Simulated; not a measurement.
## MgW: hydrostatic pressure series

The calculation used an electronic-structure code, DFT PBE, scalar-relativistic, plane waves, PAW. Run with 420 eV cutoff, 10×14×10 k-mesh, Gaussian smearing of 0.10 eV, no spin polarisation.

Reference structure (relaxed):

```yaml
crystal:
  lattice:
    - [4.74384, 0.00000, 0.01447]
    - [0.00000, 3.36642, 0.00000]
    - [-0.01304, 0.00000, 4.28464]
  atoms:
    - { symbol: Mg, position: [0.50000, 0.25000, 0.75000] }
    - { symbol: Mg, position: [0.50000, 0.75000, 0.25000] }
    - { symbol: W, position: [0.00000, 0.75000, 0.75000] }
    - { symbol: W, position: [0.00000, 0.25000, 0.25000] }
```

Cell and atoms are relaxed at each pressure within the symmetry of the start, at zero temperature, so transitions that lower the symmetry aren't seen. The k-mesh given is that at zero pressure and may differ at others. a, b and c are the lengths of the cell vectors above.

Spin–orbit coupling is left out, which can shift energies with elements as heavy as these.

| P (GPa) | V (Å³/atom) | V/V0 | a (Å) | b (Å) | c (Å) |
| --- | --- | --- | --- | --- | --- |
| -2 | 17.36 | 1.015 | 4.776 | 3.379 | 4.303 |
| 0 | 17.11 | 1.000 | 4.744 | 3.366 | 4.285 |
| 2 | 16.87 | 0.986 | 4.714 | 3.355 | 4.266 |
| 5 | 16.54 | 0.967 | 4.673 | 3.339 | 4.241 |
| 10 | 16.06 | 0.939 | 4.611 | 3.316 | 4.201 |
| 20 | 15.26 | 0.892 | 4.505 | 3.279 | 4.131 |
| 40 | 14.07 | 0.823 | 4.346 | 3.215 | 4.028 |

(1) What bulk modulus and pressure derivative fit these points?

(2) Which cell vector or vectors give way most up to 40 GPa?

## Answers

(1) A third-order Birch–Murnaghan fit gives B0 = 140 GPa and B0' = 3.9.

(2) a: the changes are a -8.4 %, b -4.5 %, c -6.0 %.

Run times: 7 of the runs behind this (inputs of 4 atoms) needed 83 s to 10 min of wall time each (median 1.8 min), on one thread of Arm Neoverse V2 or Intel Xeon at 2.5 GHz (Skylake/Cascade Lake). For example: PBE cell relaxation, 10 min. Launch command: `dft run input.yaml --threads 1 --pin off --max-ram 2560MiB --backend cpu --events-out ev --progress --plain --runs-dir out`. The hosts were shared, and the program was a development build.
